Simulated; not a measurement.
## ZnHgTe2 under changes of volume

One of the cells (31.914 Å³/atom); the others are scaled copies at fixed shape and fractional positions:

```
Hg Te Zn
1.0
     4.47306    0.00000    0.00000
     0.00000    4.47306    0.00000
     0.00000    0.00000    6.38006
Hg Te Zn
1 2 1
Direct
  0.00000 0.00000 0.00000
  0.50000 0.00000 0.72772
  0.00000 0.50000 0.27228
  0.50000 0.50000 0.50000
```

The cell comes from a database or a generator and needn't be the stable form of this composition.

| Item | Value |
| --- | --- |
| Program | unnamed code |
| Functional | PBE |
| Potentials or basis | built-in PAW |
| Cutoff | 420 eV (not typed: the program's choice for these potentials) |
| k mesh | 6 × 6 × 4 |
| Occupations | fermi-dirac, width 0.05 eV |
| Spin | no spin polarisation |

| volume (Å³/atom) | energy over the lowest point (meV/atom) | pressure (GPa) | largest force (eV/Å) |
| --- | --- | --- | --- |
| 29.999 | 38.17 | 4.5 | 0.021 |
| 30.637 | 22.54 | 3.4 | 0.005 |
| 31.275 | 11.38 | 2.3 | 0.009 |
| 31.914 | 4.20 | 1.4 | 0.020 |
| 32.552 | ? | ? | ? |
| 33.190 | 0.00 | -0.2 | 0.036 |
| 33.828 | 2.31 | -0.9 | 0.042 |

Question: What does the run at 32.552 Å³/atom give?

Answer: Energy over the lowest point 0.54 meV/atom; pressure 0.5 GPa; largest force 0.029 eV/Å.

Worked out: A Birch-Murnaghan fit of order 3 (a polynomial in V^(-2/3)) to the other rows has its minimum at 32.98 Å³/atom with B0 = V·E''(V) = 38 GPa and B' = 5.0 at fixed shape and positions, which overstates the stiffness. It gives 0.53 meV/atom at 32.552 Å³/atom, against the run's 0.54, and -dE/dV = 0.5 GPa, against 0.5.

Energies are extrapolated to zero smearing.

Run times: 7 timed runs behind this (PBE single point; inputs of 4 atoms) took 6.4 to 9.8 s of wall time each (median 7.1 s), on 2 threads of Arm Neoverse V1. Launch command: `dft run input.yaml --threads 2 --pin off --max-ram 5120MiB --backend cpu --events-out ev --progress --plain --runs-dir out`. The hosts were shared, and the program was a development build.
